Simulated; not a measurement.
One structure, 3 elements: ZnGa2Se4, CdGa2Se4, Ga2HgSe4

Plane-wave DFT with scalar-relativistic PAW potentials, cutoff 420 eV, Γ-centred meshes chosen by cell and gap, Gaussian smearing with energies taken to zero width. Every cell was relaxed (cell and atoms) in a run of its own, within the symmetry of its start. Functional: PBE.

All members share space group I-4 and the same sites; only the element on one set of sites changes (Zn, Cd, Hg). Members needn't be the stable form of their composition. Energies over the elements, where given, are against the elements' standard states in the same functional (H₂, N₂, O₂ and halogens uncorrected, Hg as a solid). The first member:

Space group I-4 (No. 82). a = 5.629 Å, b = 5.629 Å, c = 11.068 Å, α = 90.00°, β = 90.00°, γ = 90.00°
| atom | site | symmetry | x | y | z |
| --- | --- | --- | --- | --- | --- |
| Zn | 2b | -4.. | 0.5000 | 0.5000 | 0.0000 |
| Ga | 2d | -4.. | 0.5000 | 0.0000 | 0.2500 |
| Ga | 2a | -4.. | 0.0000 | 0.0000 | 0.0000 |
| Se | 8g | 1 | 0.7585 | 0.2648 | 0.3673 |

Task: How do size, gap and binding change down the group?

Result:
```csv
compound,V (Å³/atom),a (Å),c (Å),gap on mesh (eV),energy over elements (eV/atom)
ZnGa2Se4,25.05,5.629,11.068,1.39,-0.648
CdGa2Se4,27.00,5.868,10.979,1.34,-0.627
Ga2HgSe4,27.12,5.870,11.017,0.91,-0.510
```

Over the series the volume grows at each step down the group; the gap narrows; binding against the elements weakens. Hg is hardly larger than Cd here (27.12 against 27.00 Å³/atom), as one expects from the lanthanide contraction and relativistic shrinking of 6s.

Spin-orbit coupling is left out, which matters for the bands of heavy elements.

Run times: 8 timed runs behind this needed 9.8 s to 4 min of wall time each (median 20 s), on 1 to 2 threads of various Arm Neoverse and Intel Xeon processors (where recorded). Launch command of the longest: `dft run input.yaml --threads 2 --pin off --max-ram 5120MiB --backend cpu --events-out ev --progress --plain --runs-dir out`. Some hosts were shared, and the program was a development build.
